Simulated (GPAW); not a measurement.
# AlN (F-43m) in GPAW: further runs

The runs below take AlN through relaxation of cell and atoms, with PBEsol.

All numbers are computed with GPAW 26.7.0; they aren't measurements. Logs are shortened: lines on timing, memory, paths and dates and some standing lists are left out, and cuts for length are marked. The log counts tension as positive stress, the text compression.

## Step 1: The structure

The structure is cubic, space group F-43m (No. 216). The conventional cell has a = 4.368 Å, b = 4.368 Å, c = 4.368 Å, α = 90.00°, β = 90.00°, γ = 90.00°. Al (site symmetry -43m) is surrounded by 4 N at 1.89 Å. N (site symmetry -43m) is surrounded by 4 Al at 1.89 Å.

Measurements of this composition are mostly on another form, of space group No. 186.

## Step 2: Relaxation of cell and atoms, PBEsol, target pressure 2 GPa, at which the enthalpy is minimised

File run.py:

```python
from ase import Atoms
from ase.filters import FrechetCellFilter
from ase.io import write
from ase.optimize import BFGS
from ase.units import GPa
from gpaw import GPAW, PW, setup_paths

setup_paths.insert(0, '.')

atoms = Atoms(['Al', 'N'],
              cell=[[0.0, 2.1839935596, 2.1839935596],
                    [2.1839935596, 0.0, 2.1839935596],
                    [2.1839935596, 2.1839935596, 0.0]],
              scaled_positions=[[0.0, 0.0, 0.0],
                                [0.25, 0.25, 0.25]],
              pbc=True)

calc = GPAW(mode=PW(800),
            xc='PBEsol',
            kpts={'size': (10, 10, 10), 'gamma': True},
            occupations={'name': 'fermi-dirac', 'width': 0.05},
            nbands=11,
            convergence={'density': 1e-05, 'forces': 0.0001},
            maxiter=150,
            txt='gpaw.txt')
atoms.calc = calc
opt = BFGS(FrechetCellFilter(atoms, scalar_pressure=2 * GPa), trajectory='relax.traj', logfile='-')
done = opt.run(fmax=0.02, steps=60)
calc.write('gs.gpw')
write('result.traj', atoms)
print('Converged:', done)
print('Cell:', atoms.cell.cellpar().round(4))
print('Volume:', round(atoms.get_volume(), 4))
print(atoms.get_scaled_positions().round(5))
```

Potentials or basis: PAW data sets generated in the run's folder for this functional, pw.

Run with:

```sh
$ gpaw-setup -f PBEsol Al N
$ OMP_NUM_THREADS=1 python run.py
```

gpaw.txt:

```text
__  _  _
 | _ |_)|_||  |
 |__||  | ||/\| - 26.7.0

Input parameters:
  mode=PW(ecut=800.0),
  convergence={'density': 1e-05, 'forces': 0.0001},
  kpts=MonkhorstPack(size=(10, 10, 10), gamma=True),
  maxiter=150,
  nbands=11,
  occupations=Occupations(name='fermi-dirac', width=0.05),
  xc=XC(name='PBEsol')

Diagonalizing LCAO Hamiltonian
Converting LCAO to pw mode

           N
       Al

Atoms  # Å, Bohr magnetons
|   | symbol |        x |        y |        z |    initial magnetic moments |
|---|--------|----------|----------|----------|-----------------------------|
| 0 |     Al | 0.000000 | 0.000000 | 0.000000 | ( 0.0000,  0.0000,  0.0000) |
| 1 |      N | 1.091997 | 1.091997 | 1.091997 | ( 0.0000,  0.0000,  0.0000) |

Unit cell  # Å
| periodic |        x |        y |        z |  lengths |    angles |
|----------|----------|----------|----------|----------|-----------|
|      yes | 0.000000 | 2.183994 | 2.183994 | 3.088633 | 60.000000 |
|      yes | 2.183994 | 0.000000 | 2.183994 | 3.088633 | 60.000000 |
|      yes | 2.183994 | 2.183994 | 0.000000 | 3.088633 | 60.000000 |

Number of symmetries: 24
Symmetry operations  # r_c * U_cc + t_c -> r_c
|    | kind |            matrix            |
|----|------|------------------------------|
|  0 |  E   |  1, 0, 0,  0, 1, 0,  0, 0, 1 |
|  1 |  σ   |  1, 0, 0,  0, 0, 1,  0, 1, 0 |
|  2 |  σ   |  1, 0,-1,  0, 1,-1,  0, 0,-1 |
|  3 |  C3  |  1, 0,-1,  0, 0,-1,  0, 1,-1 |
|  4 |  C3  |  1,-1, 0,  0,-1, 1,  0,-1, 0 |
|  5 |  σ   |  1,-1, 0,  0,-1, 0,  0,-1, 1 |
|  6 |  σ   |  0, 1, 0,  1, 0, 0,  0, 0, 1 |
|  7 |  C3  |  0, 1, 0,  0, 0, 1,  1, 0, 0 |
|  8 |  C2  |  0, 1,-1,  1, 0,-1,  0, 0,-1 |
|  9 |  S4  |  0, 1,-1,  0, 0,-1,  1, 0,-1 |
| 10 |  C3  |  0, 0, 1,  1, 0, 0,  0, 1, 0 |
| 11 |  σ   |  0, 0, 1,  0, 1, 0,  1, 0, 0 |
| 12 |  S4  |  0, 0,-1,  1, 0,-1,  0, 1,-1 |
| 13 |  C3  |  0, 0,-1,  0, 1,-1,  1, 0,-1 |
| 14 |  S4  |  0,-1, 1,  1,-1, 0,  0,-1, 0 |
| 15 |  C2  |  0,-1, 1,  0,-1, 0,  1,-1, 0 |
| 16 |  C3  |  0,-1, 0,  1,-1, 0,  0,-1, 1 |
| 17 |  S4  |  0,-1, 0,  0,-1, 1,  1,-1, 0 |
| 18 |  S4  | -1, 1, 0, -1, 0, 1, -1, 0, 0 |
| 19 |  C3  | -1, 1, 0, -1, 0, 0, -1, 0, 1 |
| 20 |  C3  | -1, 0, 1, -1, 1, 0, -1, 0, 0 |
| 21 |  S4  | -1, 0, 1, -1, 0, 0, -1, 1, 0 |
| 22 |  σ   | -1, 0, 0, -1, 1, 0, -1, 0, 1 |
| 23 |  C2  | -1, 0, 0, -1, 0, 1, -1, 1, 0 |

BZ-sampling:
  Number of BZ points: 1000
  Number of IBZ points: 47

  Monkhorst-Pack size: [10, 10, 10]
  Monkhorst-Pack shift: [0.05, 0.05, 0.05]

K-points  # in reciprocal-cell coordinates
|     |                                coordinates |     weight |
|-----|--------------------------------------------|------------|
|   0 | (  0.00000000,   0.00000000,   0.00000000) | 0.00100000 |
|   1 | (  0.10000000,   0.10000000,   0.00000000) | 0.00600000 |
|   2 | (  0.10000000,   0.10000000,   0.10000000) | 0.00800000 |
|   3 | (  0.20000000,   0.10000000,   0.10000000) | 0.01200000 |
|   4 | (  0.20000000,   0.20000000,   0.00000000) | 0.00600000 |
|   5 | (  0.20000000,   0.20000000,   0.10000000) | 0.02400000 |
|   6 | (  0.20000000,   0.20000000,   0.20000000) | 0.00800000 |
|   7 | (  0.30000000,   0.20000000,   0.10000000) | 0.02400000 |
|   8 | (  0.30000000,   0.20000000,   0.20000000) | 0.02400000 |
|   9 | (  0.30000000,   0.30000000,   0.00000000) | 0.00600000 |
| ... |                                            |            |
|  46 | (  0.50000000,   0.50000000,   0.50000000) | 0.00400000 |

Plane wave coefficients: 1090
Cutoff: 800.0 eV

Spin-components: 1 (collinear spins)
Bands:           11
Projectors:      10
Spin-degeneracy: 2
Datatype:        complex128

Parallelization:
  kpt:    1
  domain: 1
  band:   1

Density:
  Valence electrons: 8.0
  Components: 1
  Grid points: [21 21 21]
  Charge: 0.0  # |e|

Potential:
  Grid points: [21 21 21]

species:
  Al:
    name:    Aluminium
    Z:       13.0
    valence: 3
    core:    10
    charge:  0.0  # [|e|]
    compensation charges:
      type: gauss
      rc: 0.34  # [Å]
      lmax: 2
    cutoffs:
      filter: 1.91  # [Å]
      core: 2.36  # [Å]
    projectors
    | kind |    occ | energy [eV] | rcut [Å] |
    |------|--------|-------------|----------|
    |   3s |  2.000 |      -7.715 |    1.085 |
    |   3p |  1.000 |      -2.689 |    1.085 |
    |    s |        |      19.497 |    1.085 |
    |    p |        |      24.522 |    1.085 |
    |    d |        |       0.000 |    1.085 |

    Using partial waves for Al as LCAO basis

  N:
    name:    Nitrogen
    Z:       7.0
    valence: 5
    core:    2
    charge:  0.0  # [|e|]
    compensation charges:
      type: gauss
      rc: 0.18  # [Å]
      lmax: 2
    cutoffs:
      filter: 1.11  # [Å]
      core: 0.96  # [Å]
    projectors
    | kind |    occ | energy [eV] | rcut [Å] |
    |------|--------|-------------|----------|
    |   2s |  2.000 |     -18.455 |    0.603 |
    |   2p |  3.000 |      -7.035 |    0.529 |
    |    s |        |       8.756 |    0.603 |
    |    p |        |      20.177 |    0.529 |
    |    d |        |       0.000 |    0.577 |

    Using partial waves for N as LCAO basis

Reference energy: -8066.097817  # eV

eigensolver:
  PPCG
  Converge bands: occupied
  niter=2

density mixing:
  MSR1-Mixer
  Pratt-step length: 0.05
  Maximum mixing coefficient: 0.75
  Old densities: 10
  SVD Regularization: 0.005
  Good broyden scale: 1.0
  Trust region scale: 1.0
  Backstep threshold: 4.0
  History deletion threshold: 6.0
  Fourier metric: weight=20.0, sigma=0.015

occupation numbers:
  Fermi-Dirac:
    width: 0.0500  # eV

poisson solver:
  ecut: 6400.0  # eV

xc functional:
  name: PBEsol with 2 nearest neighbor stencil

convergence criteria:
- Maximum integral of absolute [dens]ity change: 1e-05 electrons / valence electron
- Maximum change in the atomic [forces] across last 2 cycles: 0.0001 eV/Ang OR
Maximum error relative to the maximum force is below inf
- Maximum [total energy] change in last 3 cyles: 0.0005 eV / valence electron
- Maximum integral of absolute [eigenst]ate change: 4e-08 eV^2 / valence electron
maximum number of iterations: 150

SCF iterations
|iter     | |      energy | eigst |  dens |force |
|---------|-|-------------|-------|-------|------|
|iter:   1| |  -17.551470 | -0.26 |       |      |
|iter:   2| |  -17.045434 | -2.26 | -0.56 |      |
|iter:   3| |  -15.576008 | -0.95 | -0.61 |      |
|iter:   4| |  -15.577765 | -3.06 | -1.26 |      |
|iter:   5| |  -15.580131 | -3.49 | -1.56 |      |
|iter:   6| |  -15.580171c| -5.80 | -2.80 |      |
|iter:   7| |  -15.580179c| -6.46 | -3.18 |      |
|iter:   8| |  -15.580179c| -7.57c| -4.49 |      |
|iter:   9| |  -15.580179c| -8.54c| -5.09c|      |
|iter:  10| |  -15.580179c| -9.73c| -6.03c|-15.75c|

Converged in 10 steps
Energy contributions relative to reference atoms: (reference = -8066.097817)

Energy contributions:
  Kinetic:          18.327493
  Coulomb:         -16.017763
  Zero:              0.078940
  External:          0.000000
  Xc:              -17.968849
  Entropy:          -0.000000
  Spinorbit:         0.000000
  ----------------------------
  Free energy:     -15.580179
  Extrapolated:    -15.580179

dipole moment: (-8.624325, -8.624325, -8.624325)  # |e|*Ang

Fermi level: 6.863
Eigenvalues  # (at kpt = [0.000, 0.000, 0.000])
| band index |      eig [eV] | occ [0-2] |
|------------|---------------|-----------|
|          0 |        -9.080 |     2.000 |
|          1 |         5.884 |     2.000 |
|          2 |         5.884 |     2.000 |
|          3 |         5.884 |     2.000 |
|          4 |        10.026 |     0.000 |
|          5 |        18.341 |     0.000 |
|          6 |        18.341 |     0.000 |
|          7 |        18.341 |     0.000 |
|          8 |        23.486 |     0.000 |
|          9 |        23.505 |     0.000 |
|         10 |        24.870 |     0.000 |

Gap: 3.181 eV
Transition (v -> c):
  (s=0, k=0, n=3, [0.00, 0.00, 0.00]) -> (s=0, k=41, n=4, [0.50, 0.50, 0.00])
Direct/indirect transitions are different
Direct gap: 4.142 eV
Transition at: (s=0, k=0, n=3, [0.00, 0.00, 0.00])

Stress tensor  # eV/Ang^3
|         x |         y |         z |
|-----------|-----------|-----------|
| -0.013802 |  0.000000 |  0.000000 |
|  0.000000 | -0.013802 | -0.000000 |
|  0.000000 | -0.000000 | -0.013802 |

Forces  # eV/Ang
|       x |        y |        z |
|---------|----------|----------|
| 0.00000 |  0.00000 |  0.00000 |  # Al   0
| 0.00000 | -0.00000 | -0.00000 |  # N    1

# Writing to gs.gpw (mode='')
```

Run time: 13 s. Hardware: 1 thread of Arm Neoverse V2, shared host; peak memory 0.14 GiB.

Results:

```yaml
Free_energy: -15.5802 eV
Pressure_after_relaxing: 2.2 GPa
Band_gap_on_the_k_mesh: 3.18 eV, indirect (least direct gap 4.14 eV)
```

Final structure:
```
Al N
1.0
     0.00000    2.18399    2.18399
     2.18399    0.00000    2.18399
     2.18399    2.18399    0.00000
Al N
1 1
Direct
  0.00000 0.00000 0.00000
  0.25000 0.25000 0.25000
```

Levels at points of the mesh, in eV from the valence-band top:
```tsv
k point	band 2	band 3	band 4	band 5	band 6	band 7
(0.00, 0.00, 0.00)	0.00	0.00	0.00	4.14	12.46	12.46
(0.50, 0.50, 0.00)	-4.95	-1.80	-1.80	3.18	8.47	13.87
(0.50, 0.50, 0.50)	-5.93	-0.49	-0.49	7.29	9.78	11.03
```

Caveat: the relaxation stopped at its first step, so nothing moved; the real-space grid changes only in steps as the cell moves. PBEsol gaps usually lie below the measured ones, often by a third to a half.

## Step 3: Relaxation of cell and atoms, PBEsol, target pressure 5 GPa, at which the enthalpy is minimised

Changes to run.py since step 2:

```diff
@@ -26,3 +26,3 @@
 atoms.calc = calc
-opt = BFGS(FrechetCellFilter(atoms, scalar_pressure=2 * GPa), trajectory='relax.traj', logfile='-')
+opt = BFGS(FrechetCellFilter(atoms, scalar_pressure=5 * GPa), trajectory='relax.traj', logfile='-')
 done = opt.run(fmax=0.02, steps=60)
```

Potentials or basis: PAW data sets generated in the run's folder for this functional, pw.

Run with:

```sh
$ gpaw-setup -f PBEsol Al N
$ OMP_NUM_THREADS=1 python run.py
```

It took 30 s on 1 thread of Arm Neoverse V2, shared host; peak memory 0.18 GiB.

It converged, with:

```
Free energy                                            : -15.5730 eV
Relaxed volume                                         : 10.28 Å³/atom
Relaxed cell                                           : a = 3.075 Å, b = 3.075 Å, c = 3.075 Å, α = 60.00°, β = 60.00°, γ = 60.00°
Space group after relaxing (to 0.05 Å)                 : F-43m (No. 216)
Energy change on relaxing (the enthalpy is what falls) : +3.6 meV/atom
Ionic steps                                            : 3
Pressure after relaxing                                : 5.0 GPa
Band gap on the k mesh                                 : 3.19 eV, indirect (least direct gap 4.26 eV)
```

The path:
```tsv
step	energy change (eV)	largest force (eV/Å)	pressure (GPa)	volume (Å³)
1	0.0000	0.0000	2.21	20.83
2	0.0017	0.0000	3.04	20.75
3	0.0072	0.0000	5.03	20.57
```

Final structure:
```
Al N
1.0
     0.00000    2.17458    2.17458
     2.17458    0.00000    2.17458
     2.17458    2.17458    0.00000
Al N
1 1
Cartesian
  0.0000 0.0000 0.0000
  1.0873 1.0873 1.0873
```

Levels at points of the mesh, in eV from the valence-band top:
```csv
k point,band 1,band 2,band 3,band 4,band 5,band 6,band 7
"(0.00, 0.00, 0.00)",-15.04,0.00,0.00,0.00,4.26,12.59,12.59
"(0.50, 0.50, 0.00)",-12.25,-4.99,-1.81,-1.81,3.19,8.55,14.05
"(0.50, 0.50, 0.50)",-12.91,-5.98,-0.49,-0.49,7.40,9.86,11.11
```

Caveat: the real-space grid changes only in steps as the cell moves. A k mesh can miss the band edges.

## Step 4: Relaxation of cell and atoms, PBEsol, target pressure 10 GPa, at which the enthalpy is minimised

Changes to run.py since step 3:

```diff
@@ -26,3 +26,3 @@
 atoms.calc = calc
-opt = BFGS(FrechetCellFilter(atoms, scalar_pressure=5 * GPa), trajectory='relax.traj', logfile='-')
+opt = BFGS(FrechetCellFilter(atoms, scalar_pressure=10 * GPa), trajectory='relax.traj', logfile='-')
 done = opt.run(fmax=0.02, steps=60)
```

Run with:

```sh
$ gpaw-setup -f PBEsol Al N
$ OMP_NUM_THREADS=1 python run.py
```

Run time: 28 s. Hardware: 1 thread of Arm Neoverse V2, shared host; peak memory 0.16 GiB.

The run converged. Its results:

```
Free energy                                            : -15.5497 eV
Relaxed volume                                         : 10.06 Å³/atom
Relaxed cell                                           : a = 3.053 Å, b = 3.053 Å, c = 3.053 Å, α = 60.00°, β = 60.00°, γ = 60.00°
Space group after relaxing (to 0.05 Å)                 : F-43m (No. 216)
Energy change on relaxing (the enthalpy is what falls) : +15.2 meV/atom
Ionic steps                                            : 3
Pressure after relaxing                                : 10.2 GPa
Band gap on the k mesh                                 : 3.20 eV, indirect (least direct gap 4.46 eV)
```

The path:
| step | energy change (eV) | largest force (eV/Å) | pressure (GPa) | volume (Å³) |
| --- | --- | --- | --- | --- |
| 1 | 0.0000 | 0.0000 | 2.21 | 20.83 |
| 2 | 0.0058 | 0.0000 | 4.56 | 20.61 |
| 3 | 0.0305 | 0.0000 | 10.19 | 20.11 |

Final structure:
```
Al N
1.0
     0.00000    2.15854    2.15854
     2.15854    0.00000    2.15854
     2.15854    2.15854    0.00000
Al N
1 1
Direct
  0.00000 0.00000 0.00000
  0.25000 0.25000 0.25000
```

Levels at points of the mesh, in eV from the valence-band top:
| k point | band 1 | band 2 | band 3 | band 4 | band 5 | band 6 | band 7 |
| --- | --- | --- | --- | --- | --- | --- | --- |
| (0.00, 0.00, 0.00) | -15.17 | 0.00 | 0.00 | 0.00 | 4.46 | 12.81 | 12.81 |
| (0.50, 0.50, 0.00) | -12.30 | -5.06 | -1.83 | -1.83 | 3.20 | 8.68 | 14.36 |
| (0.50, 0.50, 0.50) | -12.98 | -6.08 | -0.49 | -0.49 | 7.61 | 10.02 | 11.25 |

Caveat: the real-space grid changes only in steps as the cell moves. A k mesh can miss the band edges.

## Step 5: Relaxation of cell and atoms, PBEsol, target pressure 20 GPa, at which the enthalpy is minimised

Changes to run.py since step 4:

```diff
@@ -26,3 +26,3 @@
 atoms.calc = calc
-opt = BFGS(FrechetCellFilter(atoms, scalar_pressure=10 * GPa), trajectory='relax.traj', logfile='-')
+opt = BFGS(FrechetCellFilter(atoms, scalar_pressure=20 * GPa), trajectory='relax.traj', logfile='-')
 done = opt.run(fmax=0.02, steps=60)
```

Run with:

```sh
$ gpaw-setup -f PBEsol Al N
$ OMP_NUM_THREADS=1 python run.py
```

Run time: 31 s. Hardware: 1 thread of Arm Neoverse V2, shared host; peak memory 0.17 GiB.

The run converged. Its results:

```
Free energy                                            : -15.4773 eV
Relaxed volume                                         : 9.69 Å³/atom
Relaxed cell                                           : a = 3.015 Å, b = 3.015 Å, c = 3.015 Å, α = 60.00°, β = 60.00°, γ = 60.00°
Space group after relaxing (to 0.05 Å)                 : F-43m (No. 216)
Energy change on relaxing (the enthalpy is what falls) : +51.4 meV/atom
Ionic steps                                            : 4
Pressure after relaxing                                : 20.0 GPa
Band gap on the k mesh                                 : 3.21 eV, indirect (least direct gap 4.80 eV)
```

The path:
```tsv
step	energy change (eV)	largest force (eV/Å)	pressure (GPa)	volume (Å³)
1	0.0000	0.0000	2.21	20.83
2	0.0178	0.0000	7.72	20.32
3	0.1108	0.0000	20.84	19.31
4	0.1029	0.0000	19.97	19.37
```

Final structure:
```
Al N
1.0
     0.00000    2.13168    2.13168
     2.13168    0.00000    2.13168
     2.13168    2.13168    0.00000
Al N
1 1
Direct
  0.00000 0.00000 0.00000
  0.25000 0.25000 0.25000
```

Levels at points of the mesh, in eV from the valence-band top:
```tsv
k point	band 2	band 3	band 4	band 5	band 6	band 7
(0.00, 0.00, 0.00)	0.00	0.00	0.00	4.80	13.19	13.19
(0.50, 0.50, 0.00)	-5.19	-1.87	-1.87	3.21	8.91	14.90
(0.50, 0.50, 0.50)	-6.24	-0.49	-0.49	7.95	10.28	11.49
```

Caveat: the real-space grid changes only in steps as the cell moves. As with any semilocal functional, this PBEsol gap is likely too small.

## Step 6: Relaxation of cell and atoms, PBEsol, target pressure 30 GPa, at which the enthalpy is minimised

Changes to run.py since step 5:

```diff
@@ -26,3 +26,3 @@
 atoms.calc = calc
-opt = BFGS(FrechetCellFilter(atoms, scalar_pressure=20 * GPa), trajectory='relax.traj', logfile='-')
+opt = BFGS(FrechetCellFilter(atoms, scalar_pressure=30 * GPa), trajectory='relax.traj', logfile='-')
 done = opt.run(fmax=0.02, steps=60)
```

Potentials or basis: PAW data sets generated in the run's folder for this functional, pw.

Run with:

```sh
$ gpaw-setup -f PBEsol Al N
$ OMP_NUM_THREADS=1 python run.py
```

Wall time 30 s (1 thread of Arm Neoverse V2, shared host); peak memory 0.17 GiB.

Results (log left out):

* Free energy: -15.3752 eV
* Relaxed volume: 9.37 Å³/atom
* Relaxed cell: a = 2.981 Å, b = 2.981 Å, c = 2.981 Å, α = 60.00°, β = 60.00°, γ = 60.00°
* Space group after relaxing (to 0.05 Å): F-43m (No. 216)
* Energy change on relaxing (the enthalpy is what falls): +102.5 meV/atom
* Ionic steps: 4
* Pressure after relaxing: 29.9 GPa
* Band gap on the k mesh: 3.22 eV, indirect (least direct gap 5.12 eV)

The path:
```tsv
step	energy change (eV)	largest force (eV/Å)	pressure (GPa)	volume (Å³)
1	0.0000	0.0000	2.21	20.83
2	0.0356	0.0000	11.05	20.04
3	0.2279	0.0000	31.88	18.62
4	0.2049	0.0000	29.90	18.73
```

Final structure:
```
Al N
1.0
     0.00000    2.10796    2.10796
     2.10796    0.00000    2.10796
     2.10796    2.10796    0.00000
Al N
1 1
Direct
  0.00000 0.00000 0.00000
  0.25000 0.25000 0.25000
```

Levels at points of the mesh, in eV from the valence-band top:
```tsv
k point	band 2	band 3	band 4	band 5	band 6	band 7
(0.00, 0.00, 0.00)	0.00	0.00	0.00	5.12	13.54	13.54
(0.50, 0.50, 0.00)	-5.30	-1.91	-1.91	3.22	9.11	15.40
(0.50, 0.50, 0.50)	-6.40	-0.49	-0.49	8.27	10.52	11.70
```

Caveat: the real-space grid changes only in steps as the cell moves. A hybrid or GW would open this gap; PBEsol tends to underestimate it.

## Step 7: The runs side by side

```csv
cell,target pressure,gap on the mesh (eV),pressure (GPa)
relaxed to 2 GPa,2 GPa,3.18,2.2
relaxed to 5 GPa,5 GPa,3.19,5.0
relaxed to 10 GPa,10 GPa,3.20,10.2
relaxed to 20 GPa,20 GPa,3.21,20.0
relaxed to 30 GPa,30 GPa,3.22,29.9
```

Alike in all rows: task relaxation of cell and atoms; level PBEsol; potentials or basis PAW data sets generated in the run's folder for this functional, pw; no spin polarisation; k mesh 10 × 10 × 10; cutoff (eV) 800; smearing fermi-dirac 0.05 eV.

Caveats: the real-space grid changes only in steps as the cell moves; the relaxation stopped at its first step, so nothing moved (some runs).

Total energies depend on the potentials used, so only differences within one code and one set of settings carry meaning.
